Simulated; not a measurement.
# GaAgSe2 (I-42d): a series of runs, part 2 of 2

The steps go on from the part before.

### Step 3. Single point, revPBE+D4

Contents of input.yaml:

```yaml
crystal:
  lattice: { a: 5.9921, b: 5.9921, c: 10.883, alpha: 90.0, beta: 90.0, gamma: 90.0 }
  space_group: 122
  reduce_to_primitive: true
  atoms:
    - { symbol: Ag, wyckoff: "4a", position: [0.0, 0.5, 0.25] }
    - { symbol: Se, wyckoff: "8d", position: [0.25, 0.7883, 0.375] }
    - { symbol: Ga, wyckoff: "4b", position: [0.5, 0.0, 0.25] }
hamiltonian:
  xc: revpbe
  pseudopotentials: { kind: paw, core: small }
  dispersion: d4
kpoints:
  mp_grid: { grid: [6, 6, 6] }
scf:
  occupations: { method: fermi_dirac, width: 0.1 }
output:
  forces: true
  stress: true
  eigenvalues: true
  write_density: true
  write_potential: true
  elf: true
  volumetric_format: npy
```

Potentials or basis: built-in PAW.

On the command line:

```bash
$ dft run input.yaml --threads 4 --pin off --max-ram 10240MiB --backend cpu --events-out ev --progress --plain --runs-dir out
```

What it wrote:

```text
Warning: of Ag, Ga the run reads no dataset of the core that `hamiltonian.pseudopotentials.core` asks for: this build lists none beside the file that it uses, or the input names that file
Warning: RAYON_NUM_THREADS=4 ignored (pool sized by the plan → 4); use --threads N
crystal.space_group: 122 is read as I-42d: the typed cell holds Ag4Se8Ga4 (Ag 4a, Se 8d, Ga 4b). Least distances (Å): Ag–Ag 4.047, Ag–Se 2.661, Ag–Ga 4.047, Se–Se 3.887, Se–Ga 2.388, Ga–Ga 4.047
crystal.space_group generates its sites in this order, which a site index counts, at these fractional coordinates of the primitive cell where crystal.reduce_to_primitive is true, and else of the cell that is read (crystal.supercell repeats the list replica by replica, and crystal.defects acts on that): 0: Ag [0.750000, 0.250000, 0.500000]; 1: Ag [0.000000, 0.000000, 0.000000]; 2: Se [0.163300, 0.625000, 0.038300]; 3: Se [0.875000, 0.836700, 0.461700]; 4: Se [0.586700, 0.125000, 0.961700]; 5: Se [0.375000, 0.413300, 0.538300]; 6: Ga [0.250000, 0.750000, 0.500000]; 7: Ga [0.500000, 0.500000, 0.000000];
Engine: dft, aarch64-unknown-linux-gnu
Pseudopotentials: kind: paw
Pseudopotential: Ag, paw, valence charge 19, recommended cutoff 420 eV (normal), Ag.paw
Pseudopotential: Se, paw, valence charge 16, recommended cutoff 420 eV (normal), Se.paw
Pseudopotential: Ga, paw, valence charge 13, recommended cutoff 420 eV (normal), Ga.paw
Functional definition: revPBE
  parameter kappa = 1.245
  parameter beta = 0.06672455060314922
  exchange = pbe_x(kappa = kappa, mu = beta*pi^2/3)
  correlation = pbe_c(beta = beta)
Crystal: 8 atoms, lattice volume = 195.378 Å³
Basis set: ecut = 420 eV, 3827 PW (Γ), exchange–correlation on 96×96×96 points (8 copies of the dense FFT grid, shifted against one another)
Bands: 77, of which v1, the nominal top of the filled ones, is band 64 counted from 1 (63 counted from 0)
Symmetry: 8 space group operations
Space group: I-42d (ITA 122), of the structure as read, at distance tolerance 5.8e-5 Å
k-points: 30 of 216 (time reversal used)
Non-local potential: Ag, projectors of the file, l = 0: 3, l = 1: 2, l = 2: 2, l = 3: 1
Non-local potential: Se, projectors of the file, l = 0: 2, l = 1: 2, l = 2: 3, l = 3: 1
Non-local potential: Ga, projectors of the file, l = 0: 2, l = 1: 2, l = 2: 3, l = 3: 1
PAW form: soft (Blöchl's): semilocal exchange-correlation on the pseudo side does not see the compensation charge
PAW frozen core: Ag, regenerated for the run's functional, and the local potential with it (the file was generated under x = pbe(κ = 0.804, μ = 0.2195149727645171), c = pbe(β = 0.06672455060314922))
PAW frozen core: Se, regenerated for the run's functional, and the local potential with it (the file was generated under x = pbe(κ = 0.804, μ = 0.2195149727645171), c = pbe(β = 0.06672455060314922))
PAW frozen core: Ga, regenerated for the run's functional, and the local potential with it (the file was generated under x = pbe(κ = 0.804, μ = 0.2195149727645171), c = pbe(β = 0.06672455060314922))
PAW one-centre angular grid: Ag, 590 points (default); XC on 64 Gauss nodes
PAW one-centre angular grid: Se, 590 points (default); XC on 64 Gauss nodes
PAW one-centre angular grid: Ga, 590 points (default); XC on 64 Gauss nodes
Initial density: superposition of atomic densities (neutral atoms: chi_scale 0, normalization atom), corrected by the library's trained network
Initial wavefunctions: pseudopotential atomic-orbital guess
Functional: x = revpbe(κ = 1.245, μ = 0.2195149727645171), c = pbe(β = 0.06672455060314922)
SCF iter   1: F=—  HF=-44668.745668 eV  |F-HF|=—  |Δ(HF+E_count)|=         —  Δρ=2.14e-3  dr2=7.71e-3  ethr=1.77e-3  ⟨swp⟩=5.4  Hψ=7491  notcnv=0  defer=32
preconditioner: auto → Resta (q_TF=auto, 2.543 Å⁻¹)  ε∞=4.2  [insulator: Δε(μ)=0.636 eV  Ē_g=12.588 eV  σ=0.100 eV  W_gap=0.85  n_scr=60 (ndim 8)  ℏωp=22.5 eV  f_vac=0.140  D(μ)=0.02/eV (n_scr^D=0)  ε∞_Penn≈4.2]
SCF iter   2: F=—  HF=-44668.747663 eV  |F-HF|=—  |Δ(HF+E_count)|=   2.00e-3  Δρ=8.21e-4  dr2=1.00e-3  ethr=6.02e-6  ⟨swp⟩=2.0  Hψ=4568  notcnv=0  defer=44
SCF iter   3: F=—  HF=-44668.747905 eV  |F-HF|=—  |Δ(HF+E_count)|=   2.42e-4  Δρ=4.86e-4  dr2=4.47e-4  ethr=7.83e-7  ⟨swp⟩=2.0  Hψ=2480  notcnv=0  defer=44
SCF iter   4: F=—  HF=-44668.748184 eV  |F-HF|=—  |Δ(HF+E_count)|=   2.78e-4  Δρ=1.25e-4  dr2=3.50e-5  ethr=3.50e-7  ⟨swp⟩=2.0  Hψ=3261  notcnv=0  defer=44
SCF iter   5: F=—  HF=-44668.748219 eV  |F-HF|=—  |Δ(HF+E_count)|=   3.50e-5  Δρ=6.46e-5  dr2=7.88e-6  ethr=2.74e-8  ⟨swp⟩=2.0  Hψ=3261  notcnv=0  defer=44
SCF iter   6: F=—  HF=-44668.748238 eV  |F-HF|=—  |Δ(HF+E_count)|=   1.99e-5  Δρ=2.55e-5  dr2=1.50e-6  ethr=6.16e-9  ⟨swp⟩=2.0  Hψ=3261  notcnv=0  defer=44
SCF iter   7: F=—  HF=-44668.748242 eV  |F-HF|=—  |Δ(HF+E_count)|=   3.46e-6  Δρ=7.51e-6  dr2=1.34e-7  ethr=1.17e-9  ⟨swp⟩=2.0  Hψ=3861  notcnv=0  defer=44
SCF iter   8: F=-44668.748242 eV  HF=-44668.748242 eV  |F-HF|=6.67e-8  |Δ(HF+E_count)|=   4.11e-7  Δρ=3.05e-6  dr2=1.56e-8  ethr=7.81e-11  ⟨swp⟩=13.2  Hψ=16957  notcnv=0
SCF 1 converged in 8 iterations: F = -44668.748242 eV  dr2 = 1.56e-8
  Residual-converged pass: ⟨swp⟩=1.0  Hψ=2430  notcnv=0  max |occ|·‖R‖ = 7.0e-9 eV (tolerance 1.0e-8 eV)  dr2=1.56e-8  dr2_onsite=1.77e-9  max |Δocc| = 3.5e-12
SCF converged after 8 iterations
Free energy (F): -44668.748242 eV
Harris-Foulkes:  -44668.748242 eV  (|F-HF|=6.67e-8)
Internal energy: -44668.746857 eV  (E = F + TS)
E sigma→0 (E₀):  -44668.747550 eV
Entropy (-TS):   -0.001386 eV (-0.173 meV/atom)
Fermi energy:    8.545166 eV
--- Per-component energies (eV) ---
  E_band       = -2405.882122
  E_kinetic    = 1763.793457
  E_local      = -20476.417508  (includes V_loc(G=0)·N_el)
  E_nonlocal   = -1373.351602
  E_hartree    = 9714.036079
  E_xc         = -924.539202
  E_vxc        = -976.272369  (∫ρ·V_xc dr)
  E_paw        = -19468.123563  (= ΣΔE_a)
  E_vpaw       = -771.701500  (= ΣTr[D̂ρ^β])
  E_aug_tail   = -0.001938  (compensation charges beyond the density's cutoff)
  E_ewald      = -13897.770180
  E_disp       = -5.245025  (pairwise vdW)
  E_core_change = -1.127375  (= ΣΔE_core)
  E_smearing   = -0.001386  (= −TS)
  E_closure    = -0.000000  (closes the sum)
  Σ components = -44668.748242   (vs F -44668.748242, Δ=0.00e0)
--- Forces (eV/Å), atoms counted from 1 ---
  atom   1  Ag     0.00000000     0.00000000    -0.00000000
  atom   2  Ag     0.00000000     0.00000000    -0.00000000
  atom   3  Se     0.00000000    -0.53043186     0.00000000
  atom   4  Se     0.53043186     0.00000000    -0.00000000
  atom   5  Se    -0.00000000     0.53043186    -0.00000000
  atom   6  Se    -0.53043186    -0.00000000     0.00000000
  atom   7  Ga     0.00000000     0.00000000    -0.00000000
  atom   8  Ga     0.00000000     0.00000000    -0.00000000
  max |Σ_I F_I| component: 1.11e-16 eV/Å
--- Stress (GPa, compression-positive) ---
        0.285168       0.000000      -0.000000
        0.000000       0.285168      -0.000000
       -0.000000      -0.000000       0.007485
  P = ⅓ Tr σ = 0.1926 GPa (1.926 kbar)
--- Band table (eV; the first three rows and the last of 30) ---
  k-point 0: bands = ["-82.4981", "-82.4981", "-46.0289", "-46.0282", "-46.0036", "-46.0036", "-46.0032", "-46.0032", "-39.2617", "-39.2617", "-39.2617", "-39.2617", "-39.2582", "-39.2581", "-39.2579", "-39.2579", "-39.1985", "-39.1984", "-39.1983", "-39.1983", "-39.1597", "-39.1595", "-39.1593", "-39.1593", "-39.1490", "-39.1490", "-39.1489", "-39.1489", "-7.0009", "-6.9985", "-6.9985", "-6.8406", "-6.8247", "-6.8247", "-6.7702", "-6.7620", "-6.7602", "-6.7475", "-5.7408", "-4.2554", "-4.2554", "-4.1957", "0.6593", "2.8885", "3.6735", "3.7432", "3.9753", "3.9753", "4.2063", "4.3440", "4.3440", "4.5412", "4.8903", "4.8903", "4.9967", "5.0941", "5.5426", "5.6813", "6.2555", "6.2840", "6.2840", "7.8421", "7.8421", "8.0974", "8.7268", "10.6942", "11.1966", "12.5669", "12.6659", "12.6659", "13.2763", "13.5606", "13.6931", "13.6931", "15.8275", "15.8275", "15.8830"]
  k-point 1: bands = ["-82.4981", "-82.4981", "-46.0289", "-46.0282", "-46.0036", "-46.0036", "-46.0032", "-46.0032", "-39.2617", "-39.2617", "-39.2617", "-39.2616", "-39.2582", "-39.2581", "-39.2580", "-39.2580", "-39.1984", "-39.1984", "-39.1983", "-39.1983", "-39.1596", "-39.1595", "-39.1593", "-39.1593", "-39.1490", "-39.1490", "-39.1489", "-39.1489", "-7.0023", "-7.0009", "-6.9902", "-6.8447", "-6.8387", "-6.8260", "-6.7689", "-6.7609", "-6.7604", "-6.7484", "-5.6206", "-4.3644", "-4.2973", "-4.2102", "0.7955", "2.5866", "3.6267", "3.7540", "3.8400", "4.0780", "4.3307", "4.4599", "4.6017", "4.7018", "4.7324", "4.9404", "5.0486", "5.3014", "5.3673", "5.5178", "5.9905", "6.6105", "6.6649", "6.7460", "7.7535", "7.7721", "9.7705", "11.0018", "11.9127", "11.9337", "12.3500", "13.0455", "13.5744", "13.5897", "13.6661", "14.0568", "15.2943", "15.2945", "16.2152"]
  k-point 2: bands = ["-82.4981", "-82.4981", "-46.0287", "-46.0284", "-46.0035", "-46.0035", "-46.0033", "-46.0033", "-39.2617", "-39.2617", "-39.2617", "-39.2616", "-39.2581", "-39.2581", "-39.2580", "-39.2580", "-39.1984", "-39.1984", "-39.1983", "-39.1983", "-39.1595", "-39.1595", "-39.1594", "-39.1594", "-39.1490", "-39.1490", "-39.1489", "-39.1489", "-7.0051", "-7.0045", "-6.9672", "-6.8858", "-6.8368", "-6.8293", "-6.7659", "-6.7612", "-6.7581", "-6.7508", "-5.3164", "-4.6207", "-4.3621", "-4.2731", "1.1406", "2.0842", "3.5156", "3.8161", "3.8507", "4.1508", "4.3066", "4.4334", "4.4867", "4.6144", "4.8246", "4.9109", "5.1052", "5.4087", "5.4448", "5.6350", "6.4034", "6.5104", "6.7554", "7.0560", "7.4788", "7.5847", "10.3660", "10.8535", "11.6219", "11.6337", "13.0728", "13.2333", "13.2902", "13.8502", "13.9279", "14.0891", "14.9433", "15.4676", "15.8410"]
  k-point 29: bands = ["-82.4981", "-82.4981", "-46.0285", "-46.0285", "-46.0036", "-46.0036", "-46.0031", "-46.0031", "-39.2617", "-39.2617", "-39.2616", "-39.2616", "-39.2582", "-39.2582", "-39.2579", "-39.2579", "-39.1984", "-39.1984", "-39.1983", "-39.1983", "-39.1596", "-39.1596", "-39.1593", "-39.1593", "-39.1490", "-39.1490", "-39.1489", "-39.1489", "-7.0006", "-7.0006", "-6.9396", "-6.9396", "-6.8190", "-6.8190", "-6.7695", "-6.7695", "-6.7515", "-6.7515", "-5.0487", "-5.0487", "-4.2769", "-4.2769", "1.6722", "1.6722", "3.9047", "3.9047", "4.2114", "4.2114", "4.2816", "4.2816", "4.6805", "4.6805", "4.9354", "4.9354", "4.9739", "4.9739", "5.4105", "5.4105", "6.6828", "6.6828", "6.7758", "6.7758", "7.2418", "7.2418", "10.8819", "10.8819", "11.0748", "11.0748", "11.7563", "11.7563", "12.5662", "12.5662", "15.1590", "15.1590", "15.4997", "15.4997", "16.1608"]
```

rho_z.tsv:

```text
# z_ang	rho[e/angstrom^3]
# format = dft-planar-average/11
# lattice	-2.996050000	2.996050000	5.441500000
# lattice	2.996050000	-2.996050000	5.441500000
# lattice	2.996050000	2.996050000	-5.441500000
# sites	8
# site	47	0.000000000	2.996050000	2.720750000
# site	47	0.000000000	0.000000000	0.000000000
# site	34	1.498025000	-1.268527570	4.081125000
# site	34	1.268527570	1.498025000	6.801875000
# site	34	1.498025000	4.264577570	-1.360375000
# site	34	1.727522430	1.498025000	1.360375000
# site	31	2.996050000	0.000000000	2.720750000
# site	31	0.000000000	0.000000000	5.441500000
0.000000	1.501566e0
0.143678	1.444717e0
0.287357	1.289797e0
0.431035	1.076140e0
0.574713	8.492573e-1
0.718392	6.445877e-1
[... 40 lines left out ...]
6.609204	1.289797e0
6.752883	1.444717e0
```

v_z.tsv:

```text
# z_ang	v_es[eV]	v_tot[eV]
# format = dft-planar-average/11
# xc	revpbe
# density_cutoff_ev	1680
# datasets	Ag=:simpson_from_first_knot:soft:shift=329816	Se=:simpson_from_first_knot:soft:shift=399694	Ga=:simpson_from_first_knot:soft:shift=554933
# lattice	-2.996050000	2.996050000	5.441500000
# lattice	2.996050000	-2.996050000	5.441500000
# lattice	2.996050000	2.996050000	-5.441500000
# sites	8
# site	47	0.000000000	2.996050000	2.720750000
# site	47	0.000000000	0.000000000	0.000000000
# site	34	1.498025000	-1.268527570	4.081125000
# site	34	1.268527570	1.498025000	6.801875000
# site	34	1.498025000	4.264577570	-1.360375000
# site	34	1.727522430	1.498025000	1.360375000
# site	31	2.996050000	0.000000000	2.720750000
# site	31	0.000000000	0.000000000	5.441500000
0.000000	4.381804e0	-5.699518e0
0.143678	4.428190e0	-5.610124e0
0.287357	4.567832e0	-5.355461e0
0.431035	4.803050e0	-4.957757e0
0.574713	5.138710e0	-4.425749e0
0.718392	5.580088e0	-3.761864e0
[... 40 lines left out ...]
6.609204	4.567832e0	-5.355461e0
6.752883	4.428190e0	-5.610124e0
```

Wall time 19 s (4 threads of Arm Neoverse V1, shared host); peak memory 0.82 GiB.

What came out:

```yaml
Free_energy: -44668.7482 eV
Pressure: 0.2 GPa
Largest_force: 0.530 eV/Å
Band_gap_on_the_k_mesh: 0.63 eV, direct
```

Forces on the atoms (eV/Å):
```
Ag   0.000  0.000  0.000
Ag   0.000  0.000  0.000
Se   0.000 -0.530  0.000
Se   0.530  0.000  0.000
Se   0.000  0.530  0.000
Se  -0.530  0.000  0.000
Ga   0.000  0.000  0.000
Ga   0.000  0.000  0.000
```

Levels at points of the mesh, in eV from the valence-band top:
| k point | band 62 | band 63 | band 64 | band 65 | band 66 | band 67 |
| --- | --- | --- | --- | --- | --- | --- |
| (0.00, 0.00, 0.00) | -0.26 | -0.26 | 0.00 | 0.63 | 2.60 | 3.10 |
| (0.00, 0.00, -0.50) | -0.83 | -0.50 | -0.50 | 1.92 | 1.92 | 3.53 |
| (0.00, -0.50, 0.00) | -1.43 | -0.74 | -0.37 | 2.56 | 3.02 | 3.88 |
| (-0.50, -0.50, -0.50) | -1.32 | -0.86 | -0.86 | 2.78 | 2.78 | 2.98 |

Caveat: the PAW data sets come from PBE, with cores solved anew for the run's functional, which leaves a small shift of forces and pressure.
